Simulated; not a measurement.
# ZrH2: strain energy, fitted

ZrH2, I4/mmm, a = 3.522 Å, c = 4.430 Å. The structure is a COD entry; whether it is the stable form wasn't checked. The program: r2SCAN, PAW, 500 eV, Γ-centred 10×10×8 mesh on 6 atoms, Gaussian smearing 0.10 eV; no spin polarisation. Series: shear of c along a, cell held, atoms relaxed; x is the strain in per cent (engineering shear). y is the free energy over the unstrained cell, V0 = 9.157 Å³/atom. Symmetry makes y even in x.

```
x (%) y (meV/atom)
  0.0          0.00
  2.0          0.39
  4.0          1.60
  6.0          3.75
  8.0             ?
```

Q: Fit y = c2 x² + c4 x⁴ to the other rows, turn c2 into a modulus, and predict the missing energy.

A: Least squares on the rows shown. y = 0.09667 x² + 0.0002083 x⁴. In eV per unit strain² c2 is 0.9667; this is the shear stiffness (E = ½ C V0 γ²): 2 × 0.9667 × 160.2 / (9.157) = 34 GPa. At x = 8.0 the fit asked for gives 7.04 meV/atom. The run gave 7.03 meV/atom, so the fit is 0.01 meV/atom too high, a small miss on the scale of the series. The form still works here, 33 % of the fitted range beyond its end.

Wall times with 6 atoms in the input, where recorded: r2SCAN single point, 15 s; r2SCAN relaxation (4 runs), 1.7 to 2.1 min each. They ran on one thread (processor not recorded). This isn't a like-for-like benchmark. The program was a development build.
